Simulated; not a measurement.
# ZrO2 (Pca2_1): single point with PBE

Aim: the single point of ZrO2 with PBE.

Program: an electronic-structure code. These are calculated values, not measurements. Logs are shortened: lines on timing, memory, paths and dates and some standing lists are left out, and cuts for length are marked.

**1. Starting point**

Symmetry: Pca2_1, No. 29, orthorhombic system. Conventional cell: a = 5.260 Å, b = 5.068 Å, c = 5.077 Å, α = 90.00°, β = 90.00°, γ = 90.00°. Zr (site symmetry 1) is surrounded by 7 O at 2.05 to 2.26 Å. Around O (site symmetry 1) lie 4 Zr at 2.11 to 2.26 Å. O (site symmetry 1) is surrounded by 3 Zr at 2.05 to 2.15 Å.

Measurements of this composition are mostly on another form, of space group No. 14.

**2. Single point, PBE**

input.yaml reads:

```yaml
crystal:
  lattice:
    - [5.26, 0.0, 0.0]
    - [0.0, 5.068, 0.0]
    - [0.0, 0.0, 5.077]
  atoms:
    - { symbol: Zr, position: [0.53, 0.733, 0.25] }
    - { symbol: Zr, position: [0.47, 0.267, 0.75] }
    - { symbol: Zr, position: [0.03, 0.267, 0.25] }
    - { symbol: Zr, position: [0.97, 0.733, 0.75] }
    - { symbol: O, position: [0.729, 0.463, 0.5] }
    - { symbol: O, position: [0.271, 0.537, 0.0] }
    - { symbol: O, position: [0.229, 0.537, 0.5] }
    - { symbol: O, position: [0.771, 0.463, 0.0] }
    - { symbol: O, position: [0.861, 0.932, 0.394] }
    - { symbol: O, position: [0.139, 0.068, 0.894] }
    - { symbol: O, position: [0.361, 0.068, 0.394] }
    - { symbol: O, position: [0.639, 0.932, 0.894] }
hamiltonian:
  xc: pbe
  pseudopotentials: { kind: paw }
kpoints:
  mp_grid: { grid: [5, 5, 5] }
scf:
  occupations: { method: fermi_dirac, width: 0.05 }
basis:
  ecutwfc: "500 eV"
output:
  forces: true
  stress: true
  eigenvalues: true
```

Potentials or basis: built-in PAW.

On the command line:

```bash
> dft run input.yaml --threads 4 --pin off --max-ram 11264MiB --backend cpu --events-out ev --progress --plain --runs-dir out
```

Log:

```text
Warning: RAYON_NUM_THREADS=4 ignored (pool sized by the plan → 4); use --threads N
Engine: dft, aarch64-unknown-linux-gnu
Pseudopotentials: kind: paw
Pseudopotential: Zr, paw, valence charge 12, recommended cutoff 420 eV (normal), Zr.paw
Pseudopotential: O, paw, valence charge 6, recommended cutoff 420 eV (normal), O.paw
Functional definition: PBE
  parameter kappa = 0.804
  parameter beta = 0.06672455060314922
  exchange = pbe_x(kappa = kappa, mu = beta*pi^2/3)
  correlation = pbe_c(beta = beta)
Crystal: 12 atoms, lattice volume = 135.341 Å³
Basis set: ecut = 500 eV, 3447 PW (Γ), exchange–correlation on 80×80×80 points (8 copies of the dense FFT grid, shifted against one another)
Bands: 60, of which v1, the nominal top of the filled ones, is band 48 counted from 1 (47 counted from 0)
Symmetry: 4 space group operations
Space group: Pca21 (ITA 29), of the structure as read, at distance tolerance 5.1e-5 Å
k-points: 27 of 125 (time reversal used)
Non-local potential: Zr, projectors of the file, l = 0: 3, l = 1: 2, l = 2: 2, l = 3: 2
Non-local potential: O, projectors of the file, l = 0: 2, l = 1: 2, l = 2: 1
PAW form: soft (Blöchl's): semilocal exchange-correlation on the pseudo side does not see the compensation charge
PAW one-centre angular grid: Zr, 590 points (default); XC on 64 Gauss nodes
PAW one-centre angular grid: O, 110 points (default); XC on 64 Gauss nodes
Initial density: superposition of atomic densities (neutral atoms: chi_scale 0, normalization atom), corrected by the library's trained network
Initial wavefunctions: pseudopotential atomic-orbital guess
Functional: x = pbe(κ = 0.804, μ = 0.2195149727645171), c = pbe(β = 0.06672455060314922)
SCF iter   1: F=—  HF=-21295.805984 eV  |F-HF|=—  |Δ(HF+E_count)|=         —  Δρ=4.40e-3  dr2=2.12e-2  ethr=1.77e-3  ⟨swp⟩=5.3  Hψ=6235  notcnv=0  defer=1
preconditioner: auto → Resta (q_TF=auto, 2.577 Å⁻¹)  ε∞=4.2  [insulator: Δε(μ)=3.937 eV  Ē_g=16.701 eV  σ=0.050 eV  W_gap=1.00  n_scr=32 (ndim 8)  ℏωp=29.9 eV  f_vac=0.004  D(μ)=0.00/eV (n_scr^D=0)  ε∞_Penn≈4.2]
SCF iter   2: F=—  HF=-21295.803129 eV  |F-HF|=—  |Δ(HF+E_count)|=   2.86e-3  Δρ=2.29e-3  dr2=2.55e-3  ethr=2.21e-5  ⟨swp⟩=2.0  Hψ=3204  notcnv=0  defer=19
SCF iter   3: F=—  HF=-21295.803406 eV  |F-HF|=—  |Δ(HF+E_count)|=   2.78e-4  Δρ=1.09e-3  dr2=8.00e-4  ethr=2.66e-6  ⟨swp⟩=2.0  Hψ=2170  notcnv=0  defer=2
automatic band count: iteration 3 solves 58 bands in place of 60: the levels show a gap, and the empty bands left out lie too high to hold charge; the band table lists the bands solved (type scf.n_extra_bands for more)
SCF iter   4: F=—  HF=-21295.803672 eV  |F-HF|=—  |Δ(HF+E_count)|=   2.65e-4  Δρ=4.91e-4  dr2=1.61e-4  ethr=8.34e-7  ⟨swp⟩=2.1  Hψ=2139  notcnv=0  defer=2
SCF iter   5: F=—  HF=-21295.803725 eV  |F-HF|=—  |Δ(HF+E_count)|=   5.35e-5  Δρ=1.15e-4  dr2=1.18e-5  ethr=1.68e-7  ⟨swp⟩=2.0  Hψ=2119  notcnv=0  defer=2
SCF iter   6: F=—  HF=-21295.803731 eV  |F-HF|=—  |Δ(HF+E_count)|=   6.25e-6  Δρ=1.83e-5  dr2=3.05e-7  ethr=1.23e-8  ⟨swp⟩=2.4  Hψ=2527  notcnv=0  defer=2
SCF iter   7: F=-21295.803732 eV  HF=-21295.803732 eV  |F-HF|=1.47e-8  |Δ(HF+E_count)|=   1.65e-7  Δρ=3.51e-6  dr2=1.00e-8  ethr=1.04e-10  ⟨swp⟩=9.1  Hψ=6410  notcnv=0
SCF 1 converged in 7 iterations: F = -21295.803732 eV  dr2 = 1.00e-8
SCF converged after 7 iterations
Free energy (F): -21295.803732 eV
Harris-Foulkes:  -21295.803732 eV  (|F-HF|=1.47e-8)
Internal energy: -21295.803732 eV  (E = F + TS)
E sigma→0 (E₀):  -21295.803732 eV
Fermi energy:    13.191899 eV
--- Per-component energies (eV) ---
  E_band       = -295.569410
  E_kinetic    = 2752.253126
  E_local      = -4732.501678  (includes V_loc(G=0)·N_el)
  E_nonlocal   = 687.055207
  E_hartree    = 1564.938526
  E_xc         = -1247.790583
  E_vxc        = -1531.198611  (∫ρ·V_xc dr)
  E_paw        = -13076.491893  (= ΣΔE_a)
  E_vpaw       = -601.063005  (= ΣTr[D̂ρ^β])
  E_aug_tail   = 0.008151  (compensation charges beyond the density's cutoff)
  E_ewald      = -7243.274588
  E_smearing   = -0.000000  (= −TS)
  E_closure    = 0.000000  (closes the sum)
  Σ components = -21295.803732   (vs F -21295.803732, Δ=0.00e0)
--- Forces (eV/Å), atoms counted from 1 ---
  atom   1  Zr     0.00348573     0.18252182     0.15162710
  atom   2  Zr    -0.00348573    -0.18252182     0.15162710
  atom   3  Zr     0.00348573    -0.18252182     0.15162710
  atom   4  Zr    -0.00348573     0.18252182     0.15162710
  atom   5  O      0.07279413    -0.00065608    -0.11847153
  atom   6  O     -0.07279413     0.00065608    -0.11847153
  atom   7  O      0.07279413     0.00065608    -0.11847153
  atom   8  O     -0.07279413    -0.00065608    -0.11847153
  atom   9  O      0.19088301     0.12754758    -0.03314318
  atom  10  O     -0.19088301    -0.12754758    -0.03314318
  atom  11  O      0.19088301    -0.12754758    -0.03314318
  atom  12  O     -0.19088301     0.12754758    -0.03314318
  max |Σ_I F_I| component: 4.96e-5 eV/Å
--- Stress (GPa, compression-positive) ---
        6.687964       0.000000       0.000000
        0.000000       5.368471       0.000000
        0.000000       0.000000       6.460103
  P = ⅓ Tr σ = 6.1722 GPa (61.722 kbar)
--- Band table (eV; the first three rows and the last of 27) ---
  k-point 0: bands = ["-36.3169", "-36.2548", "-36.2536", "-36.2497", "-14.9387", "-14.9299", "-14.9152", "-14.4932", "-14.4187", "-14.3964", "-14.3802", "-14.3599", "-14.3364", "-14.2089", "-14.1920", "-14.1807", "-6.4851", "-5.3816", "-5.2469", "-5.2308", "-4.4467", "-4.4417", "-4.4026", "-4.2109", "6.0473", "6.1643", "6.2773", "6.6288", "6.8170", "6.8640", "8.2871", "8.2953", "8.3936", "8.5091", "8.8113", "8.9281", "9.2596", "9.2636", "9.3886", "9.7435", "9.9092", "10.0640", "10.1767", "10.3533", "10.5012", "10.9908", "11.1516", "11.2911", "15.6853", "15.7238", "15.9248", "16.2313", "16.2620", "16.4697", "16.7177", "17.0002", "17.2034", "17.5906"]
  k-point 1: bands = ["-36.3105", "-36.2561", "-36.2546", "-36.2536", "-14.8847", "-14.8837", "-14.8827", "-14.5470", "-14.4294", "-14.4089", "-14.3998", "-14.3613", "-14.3136", "-14.2435", "-14.2248", "-14.2075", "-6.3092", "-5.3578", "-5.2488", "-5.1996", "-4.5709", "-4.4443", "-4.4100", "-4.2850", "6.1786", "6.2292", "6.4556", "6.7197", "6.9080", "7.2529", "8.0019", "8.0930", "8.2872", "8.4762", "8.5780", "9.0214", "9.0647", "9.1955", "9.2977", "9.7713", "9.9275", "10.0196", "10.2129", "10.3935", "10.4000", "10.9445", "11.0954", "11.1973", "15.5240", "15.6855", "15.8772", "16.1239", "16.4228", "16.5754", "16.7104", "16.7544", "17.4081", "17.7834"]
  k-point 2: bands = ["-36.2937", "-36.2730", "-36.2543", "-36.2539", "-14.7933", "-14.7712", "-14.7502", "-14.6689", "-14.5391", "-14.4713", "-14.3871", "-14.3814", "-14.2958", "-14.2798", "-14.2634", "-14.2438", "-5.8602", "-5.3622", "-5.3059", "-5.2641", "-4.6610", "-4.4750", "-4.4381", "-4.4257", "6.3032", "6.5369", "6.9889", "7.0613", "7.3821", "7.5096", "7.5864", "7.6099", "7.7626", "8.4573", "8.5191", "8.7091", "9.0154", "9.2364", "9.3457", "9.3538", "9.3692", "9.8496", "10.3378", "10.4357", "10.7880", "10.9416", "11.0221", "11.0596", "15.3213", "15.4828", "15.7540", "15.9167", "16.6842", "16.6987", "16.7195", "16.8093", "17.7089", "17.7961"]
  k-point 26: bands = ["-36.2759", "-36.2698", "-36.2656", "-36.2633", "-14.9051", "-14.8871", "-14.8654", "-14.8334", "-14.3666", "-14.3408", "-14.3120", "-14.2953", "-14.2728", "-14.2590", "-14.2439", "-14.2332", "-5.6774", "-5.5676", "-5.4997", "-5.4742", "-4.4724", "-4.4136", "-4.3951", "-4.3173", "6.9080", "7.0954", "7.1498", "7.1954", "7.3044", "7.3685", "7.4798", "7.5956", "8.3015", "8.5331", "8.6872", "8.7491", "9.0060", "9.1165", "9.2779", "9.5105", "9.6762", "9.7800", "9.8078", "10.0059", "10.2714", "10.4834", "10.5294", "10.6952", "15.2063", "15.4539", "15.4752", "15.7096", "16.2251", "16.3639", "16.4796", "16.6668", "17.1369", "17.4086"]
```

Run time: 6.1 s. Hardware: 4 threads of Arm Neoverse V2, shared host; peak memory 0.63 GiB.

What came out:

```
Free energy            : -21295.8037 eV
Pressure               : 6.2 GPa
Largest force          : 0.237 eV/Å
Band gap on the k mesh : 3.89 eV, indirect (least direct gap 4.08 eV)
```

Forces in eV/Å, atoms in the order of the input:
```
Zr   0.003  0.183  0.152
Zr  -0.003 -0.183  0.152
Zr   0.003 -0.183  0.152
Zr  -0.003  0.183  0.152
O    0.073 -0.001 -0.118
O   -0.073  0.001 -0.118
O    0.073  0.001 -0.118
O   -0.073 -0.001 -0.118
O    0.191  0.128 -0.033
O   -0.191 -0.128 -0.033
O    0.191 -0.128 -0.033
O   -0.191  0.128 -0.033
```

Levels at points of the mesh, in eV from the valence-band top:
```tsv
k point	band 46	band 47	band 48	band 49	band 50	band 51
(0.00, 0.00, 0.00)	-0.30	-0.14	0.00	4.39	4.43	4.63
```

Caveat: odd divisions of the mesh miss points on the zone boundary, where band edges often lie, so the gap on the mesh can be too wide. A k mesh can miss the band edges.
